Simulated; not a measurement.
# A plane-wave run on ThB$_{6}$

input.yaml

```yaml
crystal:
  lattice:
    - [4.12596383, 0.0, 0.0]
    - [0.0, 4.12596383, 0.0]
    - [0.0, 0.0, 4.12596383]
  atoms:
    - { symbol: Th, position: [0.5, 0.5, 0.5] }
    - { symbol: B, position: [0.293, 0.0, 0.0] }
    - { symbol: B, position: [0.0, 0.293, 0.0] }
    - { symbol: B, position: [0.707, 0.0, 0.0] }
    - { symbol: B, position: [0.0, 0.707, 0.0] }
    - { symbol: B, position: [0.0, 0.0, 0.293] }
    - { symbol: B, position: [0.0, 0.0, 0.707] }
  symmetry: { tolerance: 0.0003 }
kpoints:
  mp_grid: { grid: [8, 8, 8], shift: [0, 0, 0] }
  band_path:
    path:
      - [0.0, 0.0, 0.0]
      - [0.0, 0.5, 0.0]
      - [0.5, 0.5, 0.0]
      - [0.0, 0.0, 0.0]
      - [0.5, 0.5, 0.5]
      - [0.0, 0.5, 0.0]
      - [0.5, 0.5, 0.5]
      - [0.5, 0.5, 0.0]
    npoints: 8
magnetization:
  spin_polarized: false
scf:
  occupations: { method: fermi_dirac }
  lower_state_search: "off"
  max_iter: 200
hamiltonian:
  pseudopotentials: { kind: paw }
  xc: pbe
basis:
  ecutwfc: 420
  fft_grid_basis: typed
output:
  forces: true
  stress: true
  eigenvalues: true
  bader: true
  populations: true
  elf: true
  write_potential: true
  volumetric_format: npy
  dos:
    e_range: [-12, 8]
    de: 0.05
    projected: { site_lists: { B: [B], Th: [Th] } }
checkpoint:
  read: saved_state
```

The run starts from an earlier solution of this cell. 

Excerpt of what it printed:

```
SCF iter   1: F=—  Δρ=9.84e-4  dr2=4.73e-4
SCF iter   2: F=—  Δρ=5.11e-4  dr2=1.11e-4
SCF iter   3: F=—  Δρ=9.45e-5  dr2=6.64e-6
SCF iter   4: F=—  Δρ=2.14e-5  dr2=6.00e-7
SCF iter   5: F=-14172.2818 eV  Δρ=4.11e-6  dr2=1.25e-8
Free energy (F): -14172.2818 eV
Harris-Foulkes:  -14172.2818 eV  (|F-HF|=8.95e-10)
Internal energy: -14172.2269 eV  (E = F + TS)
E sigma→0 (E₀):  -14172.2544 eV
Entropy (-TS):   -0.0549 eV (-7.843 meV/atom)
Fermi energy:    14.0884 eV
--- Per-component energies (eV) ---
  E_band       = 81.0411
  E_kinetic    = 533.2509
  E_local      = -425.0445  (includes V_loc(G=0)·N_el)
  E_nonlocal   = 230.3913
  E_hartree    = 109.6426
  E_xc         = -585.2062
  E_vxc        = -411.1595  (∫ρ·V_xc dr)
  E_paw        = -12523.0553  (= ΣΔE_a)
  E_vpaw       = -65.6813  (= ΣTr[D̂ρ^β])
  E_aug_tail   =  0.0000  (compensation charges beyond the density's cutoff)
  E_ewald      = -1512.2057
  E_smearing   = -0.0549  (= −TS)
--- Forces (eV/Å), atoms counted from 1 ---
  atom   1  Th     0.0000     0.0000     0.0000
  atom   2  B      2.5443     0.0000     0.0000
  atom   3  B      0.0000     2.5443     0.0000
  atom   4  B     -2.5443     0.0000     0.0000
  atom   5  B      0.0000    -2.5443     0.0000
  atom   6  B      0.0000     0.0000     2.5443
  atom   7  B      0.0000     0.0000    -2.5443
--- Stress (GPa, compression-positive) ---
        0.5974       0.0000       0.0000
        0.0000       0.5974       0.0000
        0.0000       0.0000       0.5974
  P = ⅓ Tr σ = 0.5974 GPa (5.974 kbar)
--- Löwdin populations: 7 sites ---
  site symbol       q [e]
     0     Th     10.9867
     1      B      3.1494
     2      B      3.1494
     3      B      3.1494
     4      B      3.1494
     5      B      3.1494
     6      B      3.1494
  spilling = 0.0039 (of n_electrons = 30.0000)
--- Bader charges: 7 sites ---
  site symbol  charge [e]  shift [e]
     0     Th      1.9441     0.0000
     1      B     -0.3240     0.0000
     2      B     -0.3240     0.0000
     3      B     -0.3240     0.0000
     4      B     -0.3240     0.0000
     5      B     -0.3240     0.0000
     6      B     -0.3240     0.0000
```

Origin: a database entry at a rescaled volume. Caveats: forces this large suggest misplaced atoms in the database entry; atoms or cell far from equilibrium.

The run behind this (7 atoms in its input) took 31 s of wall time on one thread (processor not recorded). The program was a development build.
